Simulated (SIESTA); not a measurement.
LiO under changes of volume

One of the cells (8.175 Å³/atom); the others are scaled copies at fixed shape and fractional positions:

```
CELL_PARAMETERS angstrom
2.53812 0.00000 0.00000
0.00000 2.53812 0.00000
0.00000 0.00000 2.53812
ATOMIC_POSITIONS crystal
O 0.00000 0.00000 0.00000
Li 0.50000 0.50000 0.50000
```

The cell comes from a database or a generator and needn't be the stable form of this composition.

| Property | Result |
| --- | --- |
| Program | SIESTA 5.4.2 |
| Functional | PBEsol |
| Potentials or basis | PseudoDojo 0.4 standard (PBEsol files) |
| Basis | DZP (energy shift 0.003 Ry; two zetas on semicore shells) |
| Grid cutoff | 800 Ry |
| Energy shift | 0.003 Ry |
| k mesh | 10 × 10 × 10 |
| Occupations | fermi-dirac, width 0.05 eV |
| Spin | no spin polarisation |

| volume (Å³/atom) | energy over the lowest point (meV/atom) | pressure (GPa) |
| --- | --- | --- |
| 7.685 | 0.00 | -2.6 |
| 7.848 | 3.68 | -4.4 |
| 8.012 | 9.12 | -6.0 |
| 8.175 | 16.13 | -7.5 |
| 8.339 | 24.53 | -8.8 |
| 8.502 | 34.07 | -9.7 |
| 8.666 | ? | ? |

What does the run at 8.666 Å³/atom give?

Energy over the lowest point 44.64 meV/atom; pressure -10.8 GPa.

Worked out: A Birch-Murnaghan fit of order 3 (a polynomial in V^(-2/3)) to the other rows has its minimum at 7.48 Å³/atom, just outside them, with B0 = V·E''(V) = 106 GPa and B' = 4.9. It gives 44.73 meV/atom at 8.666 Å³/atom, against the run's 44.64, and -dE/dV = -10.9 GPa, against -10.8.

Energies are extrapolated to zero smearing.

Caveats: the basis of atomic orbitals isn't converged, which shifts pressures, moduli and gaps; an odd number of electrons without spin polarisation forces a metal; a magnetic or distorted state may lie lower.

Timing: 7 timed runs behind this (PBEsol single point; inputs of 2 atoms) took 44 to 57 s of wall time each (median 49 s), on one thread of Arm Neoverse V1. Launch command of the longest: `siesta LiO.fdf > LiO.out 2>&1`. The hosts were shared with other jobs, which can slow a run.
